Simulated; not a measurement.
# In2Se3: the cost of one run

Method: reference: DFT, PBE, plane waves, PAW.

3 further runs of the same task are left out: 2 that didn't finish, 1 set aside as unsound or not needed. Runs told in other sessions of the task aren't counted.

### Step 1. The structure to begin with

The structure is trigonal, space group P-3m1 (No. 164). Conventional cell: a = 3.958 Å, b = 3.958 Å, c = 9.538 Å, α = 90.00°, β = 90.00°, γ = 120.00°. Around In (site symmetry 3m) lie 6 Se at 2.64 to 2.95 Å. Around Se (site symmetry -3m) lie 6 In at 2.95 Å. Around Se (site symmetry 3m) lie 3 In at 2.64 Å.

The space group P-3m1 holds at a tolerance of 0.01 Å; at 0.001 Å the coordinates give P-1. 

Structure file:

```
CELL_PARAMETERS angstrom
3.95784 0.00086 -0.00312
1.97806 3.42818 -0.00624
0.00898 0.01538 9.53830
ATOMIC_POSITIONS crystal
In 0.33334 0.33342 0.80520
In 0.66666 0.66658 0.19480
Se 0.00000 0.00000 0.00000
Se 0.33332 0.33313 0.33398
Se 0.66668 0.66687 0.66602
```

### Step 2. Reference

File input.yaml:

```yaml
crystal:
  lattice:
    - [3.9578356317, 0.0008596462, -0.0031158946]
    - [1.9780640441, 3.4281810442, -0.0062370757]
    - [0.0089807321, 0.0153751362, 9.5383021459]
  atoms:
    - { symbol: In, position: [0.3333369849, 0.3334247201, 0.805196803] }
    - { symbol: In, position: [0.6666630151, 0.6665752799, 0.194803197] }
    - { symbol: Se, position: [0.0, 0.0, 0.0] }
    - { symbol: Se, position: [0.3333246397, 0.3331269819, 0.3339781199] }
    - { symbol: Se, position: [0.6666753603, 0.6668730181, 0.6660218801] }
kpoints:
  mp_grid: { grid: [6, 6, 2] }
hamiltonian:
  xc: pbe
scf:
  occupations: { method: fermi_dirac, width: 0.02 }
  n_extra_bands: 5
output:
  forces: true
  stress: true
  eigenvalues: true
  write_density: true
  write_potential: true
  elf: true
  volumetric_format: npy
```

Run with:

```console
> dft run input.yaml --threads 4 --pin off --max-ram 4608MiB --backend cpu --events-out ev --progress --plain --runs-dir out
```

What time and memory should one allow on 4 threads of Arm Neoverse N1, shared host?

About 7.4 s, with a peak of 0.55 GiB.
